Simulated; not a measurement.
## Calculated field gradients at the nuclei for SrH2O2

The cell is a Materials Project structure (computed, not necessarily an observed phase).

Space group Pnma (No. 62); a = 9.8384, b = 3.9130, c = 6.0106 Å.

```csv
site,Wyckoff,site symmetry,x,y,z
Sr,4c,.m.,0.3405,0.7500,0.6024
H5,4c,.m.,0.0265,0.7500,0.3713
H9,4c,.m.,0.4079,0.2500,0.1849
O13,4c,.m.,0.6248,0.7500,0.1269
O17,4c,.m.,0.3937,0.2500,0.3457
```

One atom of each set is listed.

Method: Kohn–Sham DFT, PBE, plane waves and PAW, scalar-relativistic, 420 eV cutoff, Γ-centred 2×5×4 k-points, Fermi–Dirac smearing 0.02 eV.

V_zz is the principal component of the electric field gradient with the largest magnitude, η = (V_xx − V_yy)/V_zz and C_Q = eQV_zz/h.

Sr-87: I = 9/2, Q = 305.0 mb; 2H: I = 1, Q = 2.858 mb; 17O: I = 5/2, Q = -25.58 mb. Q values from Pyykkö, Mol. Phys. 116, 1328 (2018).

```
site  atoms                                             first shell  V_xx, V_yy, V_zz (10²¹ V/m²)     η  C_Q (MHz)
  Sr      4                                      7 O at 2.53–2.73 Å            -0.70, -1.38, 2.08  0.33       15.4
  H5      4                                           1 O at 0.97 Å            -2.21, -2.26, 4.48  0.01      0.309
  H9      4                       1 O at 0.98 Å; also 1 O at 1.90 Å            -1.78, -2.03, 3.81  0.07      0.263
 O13      4  1 H at 0.97 Å; also 1 H at 1.90 Å, 3 Sr at 2.53–2.57 Å           -6.03, -7.04, 13.08  0.08      -8.09
 O17      4                 1 H at 0.98 Å; also 4 Sr at 2.55–2.73 Å           -5.39, -5.74, 11.13  0.03      -6.88
```

At H5 and H9 V_zz points along its bond to O (within 1°) in each case. At O13 and O17 V_zz points along its bond to H (within 1°) in each case.

The largest force is 0.3 eV/Å, so the atoms aren't at the calculated equilibrium and relaxing them would move these values. Without spin–orbit coupling (the program notes it for Sr) the gradients can shift by some per cent, and by up to a factor of two, as the program warns.

The run behind this (20 atoms in its input) took 10 s (wall time) on one thread of AMD EPYC 9R45 (Zen 5). Launch command: `dft run input.yaml --threads 1 --pin off --max-ram 2560MiB --backend cpu --events-out ev --progress --plain --runs-dir out`. The host was shared, and the program was a development build.
